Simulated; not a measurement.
## BaReH9: do the settings matter for the field gradients?

Cell: a Materials Project structure (computed, not necessarily an observed phase), taken as it stands.

```cif
data_structure
_symmetry_space_group_name_H-M 'P 1'
_symmetry_Int_Tables_number 1
_cell_length_a 5.1971
_cell_length_b 9.5165
_cell_length_c 5.2299
_cell_angle_alpha 90.000
_cell_angle_beta 115.847
_cell_angle_gamma 90.000
_cell_volume 232.78
loop_
_atom_site_label
_atom_site_type_symbol
_atom_site_fract_x
_atom_site_fract_y
_atom_site_fract_z
_atom_site_occupancy
Ba1 Ba 0.00000 0.50000 0.00000 1
Ba2 Ba 0.00000 0.00000 0.00000 1
Re3 Re 0.65157 0.25000 0.39439 1
Re4 Re 0.34843 0.75000 0.60561 1
H5 H 0.71538 0.25000 0.10051 1
H6 H 0.28462 0.75000 0.89949 1
H7 H 0.29275 0.25000 0.17487 1
H8 H 0.70725 0.75000 0.82513 1
H9 H 0.84156 0.25000 0.74760 1
H10 H 0.15844 0.75000 0.25240 1
H11 H 0.50117 0.35466 0.55626 1
H12 H 0.49883 0.85466 0.44374 1
H13 H 0.49883 0.64534 0.44374 1
H14 H 0.50117 0.14534 0.55626 1
H15 H 0.94415 0.35650 0.49095 1
H16 H 0.05585 0.85650 0.50905 1
H17 H 0.05585 0.64350 0.50905 1
H18 H 0.94415 0.14350 0.49095 1
H19 H 0.56057 0.40713 0.22962 1
H20 H 0.43943 0.90713 0.77038 1
H21 H 0.43943 0.59287 0.77038 1
H22 H 0.56057 0.09287 0.22962 1
```

Atoms are numbered from 1 in the order listed; like atoms form one site, named after its first atom.

Reference run. Level of theory: DFT, PBE, plane waves and PAW, scalar-relativistic, 420 eV cutoff, Γ-centred 6×3×6 k-points, Fermi–Dirac smearing 0.02 eV.

Problem. The input is changed as follows: `hamiltonian.dispersion`: not typed → d4. What happens to V_zz (10²¹ V/m²) and η?

Solution. 

```json
{"site": "Ba", "atom": "1", "V_zz reference": "7.73", "η reference": "0.77", "V_zz changed": "7.73", "η changed": "0.77"}
{"site": "Re", "atom": "3", "V_zz reference": "-6.19", "η reference": "0.65", "V_zz changed": "-6.19", "η changed": "0.65"}
{"site": "H5", "atom": "5", "V_zz reference": "1.16", "η reference": "0.10", "V_zz changed": "1.16", "η changed": "0.10"}
{"site": "H7", "atom": "7", "V_zz reference": "1.19", "η reference": "0.22", "V_zz changed": "1.19", "η changed": "0.22"}
{"site": "H9", "atom": "9", "V_zz reference": "1.33", "η reference": "0.21", "V_zz changed": "1.33", "η changed": "0.21"}
{"site": "H11", "atom": "11", "V_zz reference": "1.15", "η reference": "0.11", "V_zz changed": "1.15", "η changed": "0.11"}
{"site": "H15", "atom": "15", "V_zz reference": "1.15", "η reference": "0.13", "V_zz changed": "1.15", "η changed": "0.13"}
{"site": "H19", "atom": "19", "V_zz reference": "1.27", "η reference": "0.16", "V_zz changed": "1.27", "η changed": "0.16"}
```

All printed values agree. The dispersion term depends on the positions alone and leaves the density as it is. SCF iterations: 7 and 7. New warnings: dispersion switch in reach.

On the reference run: Spin–orbit coupling is left out, which by the program's warning shifts gradients at and beside heavy atoms such as Re by some per cent, and by up to a factor of two.

Of two timed runs behind this (inputs of 22 atoms), the shorter took 49 s of wall time and the longer 51 s, on one thread of Arm Neoverse V1. Launch command: `dft run input.yaml --threads 1 --pin off --max-ram 2560MiB --backend cpu --events-out ev --progress --plain --runs-dir out`. The hosts were shared with other jobs. The program was a development build.
